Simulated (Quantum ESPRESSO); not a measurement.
Crystal: Si.

```
Si
1.0
    -2.37137    2.37137    1.32927
     2.37137   -2.37137    1.32927
     2.37137    2.37137   -1.32927
Si
2
Direct
  0.50000 0.50000 0.00000
  0.25000 0.75000 0.50000
```

This isn't the form of Si at room conditions, which is diamond.

```yaml
Program: Quantum ESPRESSO 7.5
Task: single point
Functional: PBE
Potentials_or_basis: SSSP 1.3 efficiency PBE
Cutoff: 748 eV
Density_cutoff: 5987 eV
k_mesh: 11 × 11 × 11
Occupations: fermi-dirac, width 0.05 eV
Spin: no spin polarisation
```

On this cell: pressure 3.2 GPa; largest force under 0.003 eV/Å; band gap on the k mesh none (metal or under the smearing width).

The same run follows on a disturbed copy (atoms moved at random, drawn with an rms of 0.05 Å):

```
Si
1.0
    -2.37137    2.37137    1.32927
     2.37137   -2.37137    1.32927
     2.37137    2.37137   -1.32927
Si
2
Cartesian
  -0.0111 -0.0319 1.3488
  2.3673 -0.0200 0.6909
```

**Question.** What changes?

**Answer.** The energy (extrapolated to zero smearing) moves by +0.3 meV/atom; pressure 3.2 GPa; largest force 0.080 eV/Å; band gap on the k mesh none (metal or under the smearing width).

Forces on the atoms (eV/Å):
```
Si   0.042  0.068  0.005
Si  -0.042 -0.068 -0.005
```

Stress tensor (GPa, compression positive):
```
 3.91 -0.02  0.03
-0.02  3.69 -0.04
 0.03 -0.04  2.05
```

Time and hardware: of two timed runs behind this (PBE single point; inputs of 2 atoms), the shorter took 21 s of wall time and the longer 77 s, on one thread of AMD EPYC 7R13 (Zen 3). Launch command of the longer: `OMP_NUM_THREADS=1 pw.x -in pw.in > pw.out`. The hosts were shared with other jobs, which can slow a run.
